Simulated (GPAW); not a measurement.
The system is CsAu.

```
Au Cs
1.0
     4.25800    0.00000    0.00000
     0.00000    4.25800    0.00000
     0.00000    0.00000    4.25800
Au Cs
1 1
Direct
  0.00000 0.00000 0.00000
  0.50000 0.50000 0.50000
```

Base run:

| Property | Result |
| --- | --- |
| Program | GPAW 26.7.0 |
| Functional | PBEsol |
| Potentials or basis | PAW data sets generated in the run's folder for this functional |
| Cutoff | 600 eV |
| Basis | pw |
| k mesh | 6 × 6 × 6 |
| Occupations | fermi-dirac, width 0.05 eV |
| Spin | no spin polarisation |
| Hubbard terms | Au d U = 4 eV |

Its results: band gap on the k mesh 0.51 eV, indirect (least direct gap 1.16 eV); pressure -0.4 GPa.

After a change of settings the same cell gave: band gap on the k mesh 0.59 eV, indirect (least direct gap 1.24 eV); pressure -0.5 GPa. Which change was it?
A. hubbard terms from Au d U = 4 eV to Au d U = 8 eV
B. hubbard terms from Au d U = 4 eV to none
C. hubbard terms from Au d U = 4 eV to Au d U = 3 eV

C.

Caveats: spin-orbit coupling is left out, which moves the levels of the heavy elements; the U is typed as a test and isn't derived for this compound.

Not every run made on this cell is shown here.

Wall times with 2 atoms in the input: PBEsol+U band structure (6 runs), 89 to 95 s each on one thread of Arm Neoverse V1; PBEsol band structure, 2.3 min on one thread of Intel Xeon at 2.5 GHz (Skylake/Cascade Lake). The times give a sense of scale, and aren't a controlled comparison. The hosts were shared, so the times are rough.
